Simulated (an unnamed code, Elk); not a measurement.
## Band structure of Ti2O

```yaml
crystal:
  lattice:
    - [2.91940, 0.00000, 0.00000]
    - [-1.45970, 2.52827, 0.00000]
    - [0.00000, 0.00000, 4.71300]
  atoms:
    - { symbol: Ti, position: [0.66667, 0.33333, 0.27874] }
    - { symbol: Ti, position: [0.33333, 0.66667, 0.72126] }
    - { symbol: O, position: [0.00000, 0.00000, 0.00000] }
```

Atom numbers follow the list: Ti1, Ti2, O3.

The geometry is COD entry 1532773, unchecked; take it as a test cell.

All numbers below come from Elk 11.2.3 with local patches, DFT, TB-mBJ exchange potential with LDA correlation, all-electron APW+lo, Dirac cores, scalar-relativistic bands.

Numerical set-up: a Γ-centred 11×11×6 k mesh, Fermi–Dirac smearing of 0.0816 eV, R·Kmax = 8 on the mean sphere radius, lmax = 10, no spin polarisation; the unnamed code's LAPW agrees with Elk's plain run of this crystal in finding no gap (where the two part, Elk's levels and gaps are left out).

Points in fractions of the reciprocal vectors of this cell: Γ (0, 0, 0), M (0.5, 0, 0), K (0.333, 0.333, 0), A (0, 0, 0.5), L (0.5, 0, 0.5), H (0.333, 0.333, 0.5). The path joins them by straight lines in the order Γ–M–K–Γ–A–L–H–A–L; legs that retrace an earlier one aren't tabulated. Energies are in eV from the Fermi level.

Question: Is there a gap?

Answer: none: bands cross the Fermi level, a metal.

Question: List the levels between -20 and 10 eV at the symmetry points.

Answer: 
Γ: -7.79, -6.18 (×2), -3.67, -0.71, 0.31 (×2), 0.32, 0.86 (×2), 1.40 (×2), 3.93 (×2), 6.27
M: -8.41, -7.23, -6.66, -2.72, -1.58, -0.71, 1.16, 1.61, 2.79, 2.85, 2.91, 3.00, 3.12, 4.88, 7.60
K: -7.70 (×2), -7.09, -1.97, -1.46 (×2), 1.56 (×2), 1.87, 2.40, 2.66 (×2), 4.34, 8.13, 8.59 (×2)
A: -8.22, -6.26 (×2), -2.11, -1.77, 0.08 (×2), 1.22, 1.78 (×2), 2.26 (×2), 2.33 (×2), 3.65
L: -8.42, -7.25, -6.57, -1.63, -1.50, -0.88, -0.41, 0.72, 2.79, 2.83, 3.00 (×2), 4.17, 5.76, 6.90, 9.89
H: -7.78 (×2), -7.17, -1.66, -1.08 (×2), 1.39 (×2), 1.67, 2.61 (×2), 3.14 (×2), 7.71 (×2), 9.30

Wall time with 3 atoms in the input: unnamed code, 51 s, on one thread (processor not recorded). The unnamed code was a development build.
